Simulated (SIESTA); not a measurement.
AlP:

```
P Al
1.0
     0.00000    2.72550    2.72550
     2.72550    0.00000    2.72550
     2.72550    2.72550    0.00000
P Al
1 1
Direct
  0.75000 0.75000 0.75000
  0.00000 0.00000 0.00000
```

Base run:

- Program: SIESTA 5.4.2
- Functional: BLYP
- Potentials or basis: PseudoDojo 0.4 standard (PBE files)
- Basis: DZP (energy shift 0.003 Ry)
- Grid cutoff: 500 Ry
- Energy shift: 0.003 Ry
- k mesh: 8 × 8 × 8
- Occupations: fermi-dirac, width 0.05 eV
- Spin: no spin polarisation

Its results: band gap on the k mesh 1.82 eV, indirect (least direct gap 3.78 eV); pressure 7.0 GPa.

Q: The run is repeated on the same cell with these changes: functional from BLYP to vdW-DF-cx. What comes out?

A: Band gap on the k mesh 1.50 eV, indirect (least direct gap 3.63 eV); pressure 2.9 GPa.

Caveats: the potentials were made for another functional, which shifts forces and pressure; the basis of atomic orbitals isn't converged, which shifts pressures, moduli and gaps.

Wall times with 2 atoms in the input: BLYP band structure, 32 s; vdW-DF-cx band structure, 48 s. They ran on one thread of Intel Xeon Platinum 8488C (Sapphire Rapids). Launch command: `siesta AlP.fdf > AlP.out 2>&1`. This isn't a like-for-like benchmark. The hosts were shared, so the times are rough.
